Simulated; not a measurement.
**AlAs with Ga: from mixing energies to a miscibility estimate**

The calculation used an electronic-structure code, DFT PBE, scalar-relativistic, plane waves, PAW. (420 eV cutoff, 6×6×6 k-mesh, Gaussian smearing of 0.01 eV, no spin polarisation)

Reference structure (relaxed):

```xyz
8
Lattice="5.7279 0.0000 0.0000 0.0000 -5.7279 0.0000 0.0000 0.0000 -5.7279" Properties=species:S:1:pos:R:3 pbc="T T T"
Al    0.0000    0.0000    0.0000
Al    2.8640   -2.8640    0.0000
Al    2.8640    0.0000   -2.8640
Al    0.0000   -2.8640   -2.8640
As    4.2959   -4.2959   -4.2959
As    1.4320   -1.4320   -4.2959
As    1.4320   -4.2959   -1.4320
As    4.2959   -1.4320   -1.4320
```

Ga takes some of the 4 Al sites (atoms counted from 1 above); cell and atoms relax within the symmetry of each ordered start. Mixing energies are taken at zero smearing, per mixed site, over the two end members in this structure (F-43m (216); 23.49 and 23.69 Å³/atom), which needn't be the usual structure of either.

The lowest cell of each fraction:

```json
{"x(Ga)": "0.250", "sites with Ga": "1", "ΔH (meV/site)": "5.4"}
{"x(Ga)": "0.500", "sites with Ga": "1 3", "ΔH (meV/site)": "7.4"}
{"x(Ga)": "0.750", "sites with Ga": "1 3 4", "ΔH (meV/site)": "5.8"}
```

Read these as a regular solution, ΔH = Ω x(1 − x). What Ω does each fraction give, and does one Ω describe them?

```json
{"x(Ga)": "0.250", "x(1 − x)": "0.1875", "Ω (meV)": "29", "ideal entropy (k_B/site)": "0.562"}
{"x(Ga)": "0.500", "x(1 − x)": "0.2500", "Ω (meV)": "30", "ideal entropy (k_B/site)": "0.693"}
{"x(Ga)": "0.750", "x(1 − x)": "0.1875", "Ω (meV)": "31", "ideal entropy (k_B/site)": "0.562"}
```

A least-squares fit gives Ω = 30 meV. The values lie close, so the parabola is a fair summary.

What does that say about mixing at finite temperature?

Ω > 0 means a miscibility gap at low temperature. With ideal entropy the free energy Ωx(1 − x) + k_BT[x ln x + (1 − x) ln(1 − x)] loses its double well at T_c = Ω/2k_B = 170 K. At 1000 K the spinodal, x(1 − x) = k_BT/2Ω, has no solution, so the solution is stable at all fractions. The end members differ by 0.3 % in mean lattice spacing, so size alone isn't the obvious source of Ω. The estimate takes small ordered cells for a random alloy and leaves out vibrations, short-range order, melting and other structures, so it gives a scale, not a phase diagram.

The gaps are 1.50 eV at x = 0, 0.17 eV at x = 1 and 1.03 eV at 0.250, 0.86 eV at 0.500, 0.54 eV at 0.750. What bowing parameter b in E_g = (1 − x)E_0 + xE_1 − b x(1 − x) follows?

b = 0.73 eV at x = 0.250, b = -0.11 eV at x = 0.500, b = -0.22 eV at x = 0.750. One b doesn't fit: b itself varies with x where the atoms that mix differ much, the ordering differs from cell to cell, and the band edges can pass to another valley along the series. Gaps are Kohn–Sham gaps over the whole zone.

Cost: 5 runs of about 6 core-minutes in all, on Intel Xeon Platinum 8259CL (Skylake/Cascade Lake) (shared hosts).